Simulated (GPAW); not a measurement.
TiC:

```
Ti C
1.0
     0.00000    2.16572    2.16572
     2.16572    0.00000    2.16572
     2.16572    2.16572    0.00000
Ti C
1 1
Direct
  0.00000 0.00000 0.00000
  0.50000 0.50000 0.50000
```

The cell is a database's computed one.

| Property | Result |
| --- | --- |
| Program | GPAW 26.7.0 |
| Task | relaxation of cell and atoms |
| Functional | PBEsol |
| Dispersion | D3(BJ) |
| Potentials or basis | PAW data sets generated in the run's folder for this functional |
| Cutoff | 800 eV |
| Basis | pw |
| k mesh | 11 × 11 × 11 |
| Occupations | fermi-dirac, width 0.05 eV |
| Spin | no spin polarisation |

At the start: pressure -12.4 GPa; volume 10.16 Å³/atom.

Q: How do energy, volume and symmetry change on relaxing?

A: Over 4 steps the energy falls by 17.5 meV/atom and the volume is 9.68 Å³/atom (-4.7 %); space group Fm-3m (No. 225, to 0.05 Å).

Step by step:
```
step  energy change (eV)  largest force (eV/Å)  pressure (GPa)  volume (Å³)
   1              0.0000                0.0000          -12.38        20.32
   2             -0.0208                0.0000           -8.32        19.98
   3             -0.0349                0.0000            0.45        19.33
   4             -0.0350                0.0000           -0.01        19.36
```

Final structure:
```
Ti C
1.0
     0.00000    2.13133    2.13133
     2.13133    0.00000    2.13133
     2.13133    2.13133    0.00000
Ti C
1 1
Cartesian
  0.0000 0.0000 0.0000
  2.1313 2.1313 2.1313
```

Caveat: the real-space grid changes only in steps as the cell moves; pairwise dispersion overbinds metals, which lowers pressure and volume.

The PBEsol+D3(BJ) cell relaxation behind this (2 atoms in its input) took 53 s on one thread of Arm Neoverse V2. The host was shared, so the time is rough.
